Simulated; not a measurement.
Write the native input for the program that does the following.

```
Task                : single point
Functional          : RPBE
Potentials or basis : all-electron LAPW, scalar-relativistic
Cutoff              : 273 eV (chosen from the basis error)
Basis error allowed : 0.001 eV/atom
k mesh              : 9 × 9 × 9
Occupations         : gaussian, width 0.02 eV
Spin                : no spin polarisation
```

YN:

```xyz
2
Lattice="0.0000 2.6480 2.6480 2.6480 0.0000 2.6480 2.6480 2.6480 0.0000" Properties=species:S:1:pos:R:3 pbc="T T T"
Y     0.0000    0.0000    0.0000
N     1.3240    1.3240    1.3240
```

The cell comes from a database or a generator and needn't be the stable form of this composition.

The input as run:

input.yaml

```yaml
crystal:
  lattice:
    - [0.0, 2.647993, 2.647993]
    - [2.647993, 0.0, 2.647993]
    - [2.647993, 2.647993, 0.0]
  atoms:
    - { symbol: "Y", position: [0.0, 0.0, 0.0] }
    - { symbol: "N", position: [0.25, 0.25, 0.25] }
kpoints:
  mp_grid: { grid: [9, 9, 9] }
scf:
  occupations: { method: gaussian, width: 0.02 }
hamiltonian:
  xc: rpbe
  pseudopotentials: { kind: all_electron, lapw: { basis_error: 0.001 } }
output:
  forces: true
  stress: true
  eigenvalues: true
```

Potentials or basis: all-electron LAPW, scalar-relativistic.

The run is started by

```bash
$ dft run input.yaml --threads 1 --pin off --max-ram 3072MiB --backend cpu --events-out ev --progress --plain --runs-dir out
```

It gave:

```json
{
  "Pressure": "1.3 GPa",
  "Band gap on the k mesh": "2.20 eV, indirect (least direct gap 2.41 eV)"
}
```

Caveat: an odd mesh through Γ misses points on the zone boundary, where band edges often lie.

It took 12 s on 1 thread of Intel(R) Xeon(R) Processor @ 2.70GHz (shared host), peak memory 0.29 GiB.
